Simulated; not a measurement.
Space group P4_2/nmc:1 (No. 137). a = 3.450 Å, b = 3.450 Å, c = 10.332 Å, α = 90.00°, β = 90.00°, γ = 90.00°
```csv
atom,site,symmetry,x,y,z
Ge,2b,-4m2,0.0000,0.0000,0.5000
S,4d,2mm.,0.0000,0.5000,0.8625
```

Equation of state of this GeS2 structure (not necessarily the ground state), with shape and atoms relaxed at each volume where symmetry leaves them free. All numbers below come from DFT PBEsol+D3(BJ), scalar-relativistic, plane waves, PAW.

Cutoff 420 eV; k points 8×8×4 on the computed 6-atom cell (Γ-centred); Gaussian smearing, width 0.02 eV; no spin polarisation.

```csv
V (Å³/atom),E − E(largest V) (meV/atom),P (GPa),gap on mesh (eV)
18.033,32.60,7.40,1.18
18.648,9.33,4.85,1.18
19.262,-5.18,2.82,1.14
19.877,-12.77,1.24,1.10
20.492,-15.03,0.02,1.06
21.107,-13.31,-0.83,1.03
21.721,-8.78,-1.43,1.01
22.541,0.00,-1.92,1.01
```

Q: Fit a third-order Birch–Murnaghan equation to E(V).

A: V0 = 20.51 Å³/atom, B0 = 33 GPa, B0' = 9.2. B0' is unusual or poorly fixed by this range.

This form isn't the usual stable structure of the compound.

Cost: 8 runs of about 5.5 core-minutes in all, on Arm Neoverse V1 (shared hosts).